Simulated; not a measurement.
## SrHg: pressure against volume scale

All results are calculated. Periodic Kohn-Sham DFT of a crystal at fixed atoms, scaled to volume_scale times the given cell; pressure positive in compression, energy less spherical unpolarised free atoms, largest_vzz the field gradient of largest size among the nuclei.

The cell before it is scaled or strained (space group Pm-3m, No. 221):
```
SrHg
1.0
      3.9550     0.0000     0.0000
      0.0000     3.9550     0.0000
      0.0000     0.0000     3.9550
Sr Hg
1 1
Direct
  0.50000 0.50000 0.50000
  0.00000 0.00000 0.00000
```

Settings of every row: method frozen-core PAW; functional PBEsol; relativity scalar; k mesh 8x8x8; filling fermi-dirac; smearing width 0.08 eV; wave cutoff 420 eV; paw set soft_2.

Atom start moment: 0 on all atoms.

Limits: PAW files made with PBE; no spin-orbit coupling on heavy atoms.

```csv
row,volume scale,V (Å³/atom),pressure (GPa)
1,0.94,29.076,1.165
2,0.96,29.695,0.379
3,0.98,30.313,-0.316
4,0.99,30.623,-0.632
5,1,30.932,?
6,1.01,31.241,-1.208
7,1.02,31.551,-1.47
8,1.04,32.169,-1.948
9,1.06,32.788,-2.369
```

Question: what pressure should row 5 give?

Worked fit of pressure. Take u = (V_r/V)^(2/3) − 1 with V_r = 30.932 Å³ an atom, which is twice the finite (Eulerian) strain; such expansions in the strain, on which the Birch-Murnaghan equation of state is built, carry the rest volume and the bulk modulus. The shown rows have u = 0.04211, 0.02758, 0.01357, 0.00672, -0.0066, -0.01312, -0.0258, -0.0381. Least squares give pressure = −0.9291 + 43.191 × u + 148.17 × u² + 171 × u³ GPa; a parabola predicts inner rows, each left out in turn, worse (root mean square 0.0029 against 0.0008 GPa). The rows lie off it by 0.000, 0.001, -0.001, 0.000, 0.000, 0.001, 0.000, 0.000. The pressure vanishes at u = 0.0201, or V = 30.02 Å³ an atom, and there the bulk modulus at fixed shape and fractions is B = −V dP/dV = (2/3)(1 + u) dP/du = 33.6 GPa. The withheld row has u = 0, so the fit gives −0.9291 + 43.191 × (0) + 148.17 × (0)² + 171 × (0)³ = -0.929 GPa.

The calculation gave -0.929 GPa. The fit meets it to the printed digit.

Run times: 9 timed runs behind this (inputs of 2 atoms) took 4.5 to 13 s of wall time each (median 4.5 s), on one thread of Arm Neoverse V2. Launch command: `dft run input.yaml --threads 1 --pin off --max-ram 3072MiB --backend cpu --events-out ev --progress --plain --runs-dir out`. The hosts were shared, so the times are rough. The program was a development build.
